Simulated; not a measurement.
**Equilibrium volume of TaRu by functional**

```
Ta Ru
1.0
     3.05300    0.00000    0.00000
     0.00000    3.05300    0.00000
     0.00000    0.00000    3.38900
Ta Ru
1 1
Direct
  0.50000 0.50000 0.50000
  0.00000 0.00000 0.00000
```

Conventional cell: a = 3.053 Å, b = 3.053 Å, c = 3.389 Å, α = 90.00°, β = 90.00°, γ = 90.00°. Around Ta (atom 1) lie 8 Ru at 2.74 Å and 4 Ta at 3.05 Å. Ru (atom 2) is surrounded by 8 Ta at 2.74 Å and 4 Ru at 3.05 Å.

The cell is COD entry 1523017, as deposited and not checked against the literature; nothing was relaxed.

Spin polarisation is left out, and whether a magnetic state lies lower isn't shown here.

No spin–orbit coupling, which matters for the heavy atoms here.

All-electron LAPW, scalar-relativistic.

Numerical set-up: a Γ-centred 11×11×10 k mesh, Fermi–Dirac smearing of 0.05 eV, basis error target 0.5 meV/atom, no spin polarisation.

With PBE, a Birch–Murnaghan fit over five volumes gives V0 = 16.01 Å³/atom, B0 = 251.0 GPa and B0′ = 4.23. At the listed cell (15.79 Å³/atom) the functionals give these pressures:

```csv
functional,P (GPa)
PBE,3.44
LDA,-10.31
PBEsol,-4.90
r²SCAN,-0.94
```

Taking the stiffness at this cell, B = B0 + B0′P = 265.6 GPa, to hold for all functionals, estimate each one's zero-pressure volume for this shape.

Murnaghan's form from the cell, V0 = V (1 − B0′P/B)^(−1/B0′), gives LDA 15.24, PBEsol 15.52, r²SCAN 15.74 Å³/atom, against 16.01 for PBE; in length, LDA -1.6 %, PBEsol -1.0 %, r²SCAN -0.6 % from PBE. Each functional's own stiffness differs, by 20 to 30 % at times, and the shifts of volume are uncertain by as much.

A second PBEsol run at V/V(cell) = 0.96 gives 6.27 GPa. Use both PBEsol points to improve its estimate.

The mean modulus over that step is −ΔP/Δln V = 274 GPa. A Murnaghan curve with the same B0′ through both points has B0 = 271 GPa and V0 = 15.50 Å³/atom, which confirms the first estimate of 15.52.

Time and hardware: 9 timed runs behind this (inputs of 2 atoms) took 73 s to 1.7 min of wall time each (median 82 s), on one thread of AMD EPYC 7R43 (Zen 3) or Arm Neoverse V1. Launch command: `dft run input.yaml --threads 1 --pin off --max-ram 2048MiB --backend cpu --events-out ev --progress --plain --runs-dir out`. The hosts were shared with other jobs. The program was a development build.
